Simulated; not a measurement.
TaS2:

```
Ta S
1.0
     3.33852    0.00000    0.00000
    -1.66926    2.89124    0.00000
     0.00000    0.00000   12.55107
Ta S
2 4
Direct
  0.00000 0.00000 0.75000
  0.00000 0.00000 0.25000
  0.33333 0.66667 0.37347
  0.66667 0.33333 0.87347
  0.66667 0.33333 0.62653
  0.33333 0.66667 0.12653
```

The cell is a database's computed one.

```yaml
Program: an electronic-structure code
Task: relaxation of cell and atoms
Functional: LDA
Potentials_or_basis: built-in PAW
Cutoff: "420 eV (not typed: the program's choice for these potentials)"
k_mesh: 9 × 9 × 3
Occupations: fermi-dirac, width 0.05 eV
Spin: no spin polarisation
```

At the start: volume 20.19 Å³/atom.

Q: Where does the relaxation end?

A: It ends after 8 steps and the volume is 17.80 Å³/atom (-11.8 %); space group P6_3/mmc (No. 194, to 0.05 Å).

Step by step:
```tsv
step	energy change (eV)	largest force (eV/Å)	volume (Å³)
1	0.0000	0.2709	121.15
2	-0.1263	0.0714	114.36
3	-0.1471	0.0502	111.92
4	-0.1761	0.0519	107.23
5	-0.1788	0.0008	106.08
6	-0.1793	0.0272	106.85
7	-0.1794	0.0016	106.79
8	-0.1779	0.0019	106.79
```

Final structure:
```
Ta S
1.0
     3.27113    0.00000    0.00000
    -1.63556    2.83288    0.00000
     0.00000    0.00000   11.52437
Ta S
2 4
Direct
  0.00000 0.00000 0.75000
  0.00000 0.00000 0.25000
  0.33333 0.66667 0.38453
  0.66667 0.33333 0.88453
  0.66667 0.33333 0.61547
  0.33333 0.66667 0.11547
```

Caveat: the plane-wave basis is chosen anew once the cell has moved, so the energies of steps on either side of that aren't comparable; the PAW data sets come from PBE, with cores solved anew for the run's functional, which leaves a small shift of forces and pressure.

Run time: the LDA cell relaxation behind this (6 atoms in its input) took 38 s (wall time) on 2 threads of Intel Xeon at 2.5 GHz (Skylake/Cascade Lake), with a peak memory of 0.45 GiB. The command was `dft run input.yaml --threads 2 --pin off --max-ram 5632MiB --backend cpu --events-out ev --progress --plain --runs-dir out`. The host was shared, and the program was a development build.
